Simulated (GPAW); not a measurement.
Crystal: ZrB2.

```xyz
3
Lattice="3.1700 0.0000 0.0000 -1.5850 2.7453 0.0000 0.0000 0.0000 3.5330" Properties=species:S:1:pos:R:3 pbc="T T T"
Zr    0.0000    0.0000    0.0000
B     1.5850    0.9151    1.7665
B     0.0000    1.8302    1.7665
```

```yaml
Program: GPAW 26.7.0
Task: relaxation of cell and atoms
Functional: AM05
Potentials_or_basis: PAW data sets generated in the run's folder for this functional
Cutoff: 800 eV
Basis: pw
k_mesh: 7 × 7 × 5
Occupations: fermi-dirac, width 0.05 eV
Spin: no spin polarisation
```

At the start: pressure -5.6 GPa; volume 10.25 Å³/atom.

Task: Where does the relaxation end?

Result: Over 3 steps the energy falls by 4.2 meV/atom and the volume is 10.00 Å³/atom (-2.4 %); space group P6/mmm (No. 191, to 0.05 Å).

Step by step:
```tsv
step	energy change (eV)	largest force (eV/Å)	pressure (GPa)	volume (Å³)
1	0.0000	0.0000	-5.62	30.75
2	-0.0049	0.0000	-4.43	30.59
3	-0.0126	0.0000	0.23	30.01
```

Final structure:
```xyz
3
Lattice="3.1478 0.0000 0.0000 -1.5739 2.7261 0.0000 0.0000 0.0000 3.4967" Properties=species:S:1:pos:R:3 pbc="T T T"
Zr    0.0000    0.0000    0.0000
B     1.5739    0.9087    1.7483
B     0.0000    1.8174    1.7483
```

Caveat: the real-space grid changes only in steps as the cell moves.

Timing: the AM05 cell relaxation behind this (3 atoms in its input) took 50 s on one thread of Arm Neoverse V1. The host was shared with other jobs.
